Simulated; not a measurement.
A crystal relaxed with r2SCAN has space group Fm-3m (No. 225) and a = 7.786 Å.

| atom | site | x | y | z |
| --- | --- | --- | --- | --- |
| Xx | 4a | 0.0000 | 0.5000 | 0.5000 |
| I | 4b | 0.0000 | 0.0000 | 0.5000 |

With r2SCAN the gap is 4.48 eV and direct, at Γ. HSE06 gives a direct gap of 4.89 eV at Γ. The PBE gap is direct at Γ: 3.93 eV. Meshes: r2SCAN 2×6×4, HSE06 2×4×2, PBE 2×6×4.

Question: Which element is Xx?
A. K
B. Cs
C. Na
D. Rb

Answer: B. Xx is Cs: CsI (Fm-3m) from a database structure. Around Cs lie 6 I at 3.89 Å; around I lie 6 Cs at 3.89 Å.

No spin polarisation and no zero-point or thermal motion.

Spin-orbit coupling is left out, which matters wherever the heavy atoms make up the band edges.

The meshes of the hybrids are coarse, so their gaps aren't converged to the digits shown.

Run times: 6 timed runs behind this (inputs of 8 atoms) needed 26 s to 6 min of wall time each (median 50 s), on 4 threads of Arm Neoverse V2. The hosts were shared, and the program was a development build.
